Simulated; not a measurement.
Input and command of a calculation (plane waves; scalar-relativistic PAW potentials unless the input names others):

```yaml
crystal:
  lattice:
    - [4.0393378021, 0.0, 0.0]
    - [0.0, 4.0393378021, 0.0]
    - [0.0, 0.0, 4.0393378021]
  atoms:
    - { symbol: Sn, position: [0.0, 0.0, 0.0] }
    - { symbol: Pd, position: [0.5, 0.5, 0.0] }
    - { symbol: Pd, position: [0.0, 0.5, 0.5] }
    - { symbol: Pd, position: [0.5, 0.0, 0.5] }
basis:
  ecutwfc: 420
kpoints:
  mp_grid: { grid: [12, 12, 12] }
hamiltonian:
  xc: pbe
  pseudopotentials: { kind: nc }
scf:
  occupations: { method: gaussian, width: 0.1 }
  max_iter: 60
output:
  forces: true
  eigenvalues: true
  stress: true
magnetization:
  spin_polarized: true
  spin_orbit: true
```

```bash
dft run input.yaml --threads 1 --pin off --max-ram 2560MiB --backend cpu --events-out ev --progress --plain --runs-dir out
```

Task: Will this input run?

Result: The program refuses it, because of spin-orbit coupling on scalar files and without noncollinear: true (magnetization: not typed → {"spin_polarized": true, "spin_orbit": true}; hamiltonian.pseudopotentials: not typed → {"kind": "nc"}). Without those keys it is accepted.

Abridged log:
```
Error: 2 input errors — fix all and re-run
  1. inconsistent input (magnetization.spin_orbit, magnetization.noncollinear): true requires noncollinear: true — spin–orbit coupling acts on 2-spinor wavefunctions; set both flags
  2. inconsistent input (magnetization.spin_orbit, hamiltonian.pseudopotentials.kind): true requires a fully-relativistic hamiltonian.pseudopotentials.kind (nc_fr or paw_fr), or kind: all_electron without datasets and paw, which then solves Dirac's equation on LAPW. paw_fr resolves this project's PAW files (source: dft) by j as it reads them
```